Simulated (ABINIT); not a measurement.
# TiS (P-6m2) in ABINIT: settings compared, part 2 of 2

ABINIT 10.8.3 (patched build).

## Step 3: Single point, revPBE

run.abi

```
# Pseudopotentials
pp_dirpath "./"
pseudos "Ti.GGA_PBE-JTH.xml, S.GGA_PBE-JTH.xml"

# Structure
acell 3*1.0 Angstrom
rprim
     3.2671707815     0.0000000000     0.0000000000
    -1.6335853908     2.8294528953     0.0000000000
     0.0000000000     0.0000000000     3.2170621100
ntypat 2
znucl 22 16
natom 2
typat 1 2
xcart
     1.6335853909     0.9431509650     0.0000000000
     0.0000000000     0.0000000000     1.6085310550 Angstrom

# Plane-wave basis
ecut 24.0
pawecutdg 46.0
pawxcdev 0

# k points
kptopt 1
ngkpt 9 9 8
nshiftk 1
shiftk 0.0 0.0 0.0

# Exchange and correlation
ixc 14

# Bands and occupations
nband 13
occopt 3
tsmear 0.05 eV

# SCF cycle
nstep 100
tolvrs 1.0e-9

# Output
iomode 3
prtwf 0
prtden 0
prteig 0
prtebands 0
```

Potentials or basis: JTH PAW PBE v2.0.

Command:

```
$ abinit run.abi > log 2>&1
```

run.abo:

```text
.Version 10.8.3 of ABINIT
 Symmetries : space group P-6 m 2 (#187); Bravais hP (primitive hexag.)
================================================================================
 Values of the parameters that define the memory need of the present run
     intxc =       0    ionmov =       0      iscf =      17    lmnmax =      18
     lnmax =       6     mgfft =      30  mpssoang =       3    mqgrid =    3001
     natom =       2  nloc_mem =       2    nspden =       1   nspinor =       1
    nsppol =       1      nsym =      12    n1xccc =       1    ntypat =       2
    occopt =       3   xclevel =       2
       mpw =        1147          nfft =       27000          nkpt =          60
 PAW method is used; the additional fine FFT grid is defined by:
   mgfftf=        40    nfftf =     64000
================================================================================
================================================================================

--------------------------------------------------------------------------------
------------- Echo of variables that govern the present computation ------------
--------------------------------------------------------------------------------
 -outvars: echo values of preprocessed input variables --------
            acell      1.8897261259E+00  1.8897261259E+00  1.8897261259E+00 Bohr
              amu      4.78800000E+01  3.20660000E+01
             ecut      2.40000000E+01 Hartree
                       outvar_i_n : Printing only first  50 k-points.
              ixc          14
                       outvar_i_n : Printing only first  50 k-points.
         kptrlatt        9    0    0      0    9    0      0    0    8
          kptrlen      4.86349305E+01
            natom           2
            nband          13
            ngfft          30      30      30
          ngfftdg          40      40      40
             nkpt          60
            nstep         100
             nsym          12
           ntypat           2
                       prtocc : prtvol=0, do not print more k-points.
           occopt           3
        pawecutdg      4.60000000E+01 Hartree
         pawxcdev           0
           prtden           0
        prtebands           0
           prteig           0
            prtwf           0
            rprim      3.2671707815E+00  0.0000000000E+00  0.0000000000E+00
                      -1.6335853908E+00  2.8294528953E+00  0.0000000000E+00
                       0.0000000000E+00  0.0000000000E+00  3.2170621100E+00
          spgroup         187
           tolvrs      1.00000000E-09
           tsmear      1.83746611E-03 Hartree
            typat      1  2
           useylm           1
                       outvars : Printing only first  50 k-points.
           xangst      1.6335853909E+00  9.4315096500E-01  0.0000000000E+00
                       1.6666663946E-10 -9.9999853196E-11  1.6085310550E+00
            xcart      3.0870289921E+00  1.7822970192E+00  0.0000000000E+00
                       3.1495430290E-10 -1.8897233517E-10  3.0396831590E+00
             xred      6.6666666670E-01  3.3333333330E-01  0.0000000000E+00
                       3.3341292690E-11 -3.5342469692E-11  5.0000000000E-01
            znucl       22.00000   16.00000

================================================================================

 chkinp: Checking input parameters for consistency.

================================================================================
== DATASET  1 ==================================================================

--- !DatasetInfo
iteration_state: {dtset: 1, }
dimensions: {natom: 2, nkpt: 60, mband: 13, nsppol: 1, nspinor: 1, nspden: 1, mpw: 1147, }
cutoff_energies: {ecut:  24.0, pawecutdg:  46.0, }
electrons: {nelect:   1.80000000E+01, charge:   0.00000000E+00, occopt:   3.00000000E+00, tsmear:   1.83746611E-03, }
meta: {optdriver: 0, ionmov: 0, optcell: 0, iscf: 17, paral_kgb: 0, }
...

 Exchange-correlation functional for the present dataset will be:
  GGA: revPBE functional - ixc=14
[... 100 lines left out ...]
- [  4.36122438E-29,   1.76256785E-28,  -0.00000000E+00, ]
force_length_stats: {min:   1.81572250E-28, max:   1.81572250E-28, mean:   1.81572250E-28, }
...

 Integrated electronic density in atomic spheres:
 ------------------------------------------------
 Atom  Sphere_radius  Integrated_density
    1        2.30803         10.22040514
    2        1.90380          3.66755895

================================================================================

 ----iterations are completed or convergence reached----

 Mean square residual over all n,k,spin=   21.236E-07; max=  13.854E-04
 reduced coordinates (array xred) for    2 atoms
       0.666666666700      0.333333333298      0.000000000000
       0.000000000033     -0.000000000035      0.500000000000
 rms dE/dt=  2.0857E-27; max dE/dt=  4.3082E-27; dE/dt below (all hartree)
    1       0.000000000000      0.000000000000      0.000000000000
    2      -0.000000000000      0.000000000000      0.000000000000

 cartesian coordinates (angstrom) at end:
    1      1.63358539090000     0.94315096500000     0.00000000000000
    2      0.00000000016667    -0.00000000010000     1.60853105500000

 cartesian forces (hartree/bohr) at end:
    1     -0.00000000000000    -0.00000000000000    -0.00000000000000
    2      0.00000000000000     0.00000000000000    -0.00000000000000
 frms,max,avg= 1.0483079E-28 1.7625679E-28   0.000E+00  0.000E+00  0.000E+00 h/b

 cartesian forces (eV/Angstrom) at end:
    1     -0.00000000000000    -0.00000000000000    -0.00000000000000
    2      0.00000000000000     0.00000000000000    -0.00000000000000
 frms,max,avg= 5.3906158E-27 9.0634883E-27   0.000E+00  0.000E+00  0.000E+00 e/A
 length scales=  1.889726125908  1.889726125908  1.889726125908 bohr
              =  1.000000000000  1.000000000000  1.000000000000 angstroms
 Fermi (or HOMO) energy (hartree) =   0.36681   Average Vxc (hartree)=  -0.42416
 Eigenvalues (hartree) for nkpt=  60  k points:
 kpt#   1, nband= 13, wtk=  0.00154, kpt=  0.0000  0.0000  0.0000 (reduced coord)
  -1.74076   -0.86865   -0.86226   -0.86226   -0.21352    0.25015    0.25015    0.26520
   0.28827    0.41498    0.41498    0.46255    0.46255
      occupation numbers for kpt#   1
   2.00000    2.00000    2.00000    2.00000    2.00000    2.00000    2.00000    2.00000
   2.00000    0.00000    0.00000    0.00000    0.00000
 prteigrs : prtvol=0 or 1, do not print more k-points.

--- !EnergyTerms
iteration_state     : {dtset: 1, }
comment             : Components of total free energy in Hartree
kinetic             :  1.23656121597727E+01
hartree             :  1.33259760132581E+01
xc                  : -7.00841808268790E+00
Ewald energy        : -5.26993812529906E+01
psp_core            :  2.57681484580180E+00
local_psp           : -3.94634797520106E+01
PAW spherical_terms :  1.90250670563484E+00
internal            : -6.90003693632217E+01
'-kT*entropy'       : -9.96189469748257E-05
total_energy        : -6.90004689821687E+01
total_energy_eV     : -1.87759841262762E+03
...

--- !EnergyTermsDC
iteration_state     : {dtset: 1, }
comment             : '"Double-counting" decomposition of free energy'
band_energy         : -7.21394184063382E+00
Ewald energy        : -5.26993812529906E+01
psp_core            :  2.57681484580180E+00
xc_dc               : -1.28308904754451E+01
PAW spherical_terms :  1.16702767252363E+00
internal            : -6.90003710507441E+01
'-kT*entropy'       : -9.96189469748257E-05
total_energy_dc     : -6.90004706696911E+01
total_energy_dc_eV  : -1.87759845854745E+03
...

--- !EnergyTermsWithPAWCore
iteration_state     : {dtset: 1, }
comment             : 'Components of total free energy, including PAW core contributions'
Total energy        : -1.25331771984000E+03
Total energy DC     : -1.25331772152752E+03
Total energy (eV)   : -3.41045125634984E+04
Total energy DC (eV): -3.41045126094182E+04
...

 Cartesian components of stress tensor (hartree/bohr^3)
  sigma(1 1)= -8.94133495E-05  sigma(3 2)=  0.00000000E+00
  sigma(2 2)= -8.94133497E-05  sigma(3 1)=  0.00000000E+00
  sigma(3 3)= -9.44278528E-05  sigma(2 1)=  2.25311594E-13

-Cartesian components of stress tensor (GPa)         [Pressure=  2.6798E+00 GPa]
- sigma(1 1)= -2.63063156E+00  sigma(3 2)=  0.00000000E+00
- sigma(2 2)= -2.63063157E+00  sigma(3 1)=  0.00000000E+00
- sigma(3 3)= -2.77816334E+00  sigma(2 1)=  6.62889594E-09

== END DATASET(S) ==============================================================
================================================================================

 -outvars: echo values of variables after computation  --------
            acell      1.8897261259E+00  1.8897261259E+00  1.8897261259E+00 Bohr
           etotal     -6.9000470670E+01
            fcart     -4.3612243848E-29 -1.7625678508E-28 -0.0000000000E+00
                       4.3612243848E-29  1.7625678508E-28 -0.0000000000E+00
            rprim      3.2671707815E+00  0.0000000000E+00  0.0000000000E+00
                      -1.6335853908E+00  2.8294528953E+00  0.0000000000E+00
                       0.0000000000E+00  0.0000000000E+00  3.2170621100E+00
           strten     -8.9413349488E-05 -8.9413349656E-05 -9.4427852774E-05
                       0.0000000000E+00  0.0000000000E+00  2.2531159354E-13
           xangst      1.6335853909E+00  9.4315096500E-01  0.0000000000E+00
                       1.6666663946E-10 -9.9999853196E-11  1.6085310550E+00
             xred      6.6666666670E-01  3.3333333330E-01  0.0000000000E+00
                       3.3341292690E-11 -3.5342469692E-11  5.0000000000E-01
 Calculation completed.
```

Results:

- Free energy: -1877.5985 eV
- Pressure: 2.7 GPa
- Band gap on the k mesh: none (metal or under the smearing width)
- Valence electrons inside the program's atomic spheres: Ti 10.22; S 3.67

Caveat: the PAW data sets were made with another functional, which shifts forces and pressure a little.

## Step 4: Single point, PW91

run.abi: that of step 3 with these lines changed.

```diff
@@ -30,3 +30,3 @@
 # Exchange and correlation
-ixc 14
+ixc -109134
```

Command:

```
$ abinit run.abi > log 2>&1
```

Results (log left out):

```
Free energy                                           : -1881.9863 eV
Pressure                                              : 0.6 GPa
Band gap on the k mesh                                : none (metal or under the smearing width)
Valence electrons inside the program's atomic spheres : Ti 10.24; S 3.67
```

Stress tensor (GPa, compression positive):
```
0.70 0.00 0.00
0.00 0.70 0.00
0.00 0.00 0.27
```

Levels at points of the mesh, in eV from the Fermi level:
```
           k point  band 6  band 7  band 8  band 9  band 10  band 11  band 12  band 13
(0.00, 0.00, 0.00)   -3.16   -3.16   -2.74   -2.11     1.30     1.30     2.60     2.60
(0.00, 0.00, 0.50)   -7.88   -2.62   -2.62   -0.06    -0.06     1.67     1.85     1.85
```

Caveat: the PAW data sets were made with another functional, which shifts forces and pressure a little.

## Step 5: Single point, WC

run.abi: that of step 4 with these lines changed.

```diff
@@ -30,3 +30,3 @@
 # Exchange and correlation
-ixc -109134
+ixc 23
```

Command:

```
$ abinit run.abi > log 2>&1
```

The run converged. Its results:

```
Free energy                                           : -1879.7946 eV
Pressure                                              : -4.5 GPa
Band gap on the k mesh                                : none (metal or under the smearing width)
Valence electrons inside the program's atomic spheres : Ti 10.24; S 3.65
```

Stress tensor (GPa, compression positive):
```
-4.18  0.00  0.00
 0.00 -4.18  0.00
 0.00  0.00 -4.99
```

Levels at points of the mesh, in eV from the Fermi level:
```csv
k point,band 7,band 8,band 9,band 10,band 11,band 12
"(0.00, 0.00, 0.00)",-3.13,-2.71,-2.14,1.30,1.30,2.63
"(0.00, 0.00, 0.50)",-2.59,-2.59,-0.05,-0.05,1.71,1.86
```

Caveat: the PAW data sets were made with another functional, which shifts forces and pressure a little.

## Step 6: The runs side by side

```tsv
level	gap on the mesh (eV)	pressure (GPa)
AM05	none	-5.8
revPBE	none	2.7
PW91	none	0.6
WC	none	-4.5
```

Alike in all rows: task single point; potentials or basis JTH PAW PBE v2.0; no spin polarisation; cell as given; k mesh 9 × 9 × 8; cutoff (eV) 653; smearing fermi-dirac 0.05 eV.

Every run on the cell as given and a fine mesh finds a metal. The pressure there spans -5.8 GPa (AM05) to 2.7 GPa (revPBE); a positive pressure means that this level wants a larger cell, a negative one a smaller.

Caveats: the PAW data sets were made with another functional, which shifts forces and pressure a little.

Absolute energies hang on the potentials; compare differences alone.
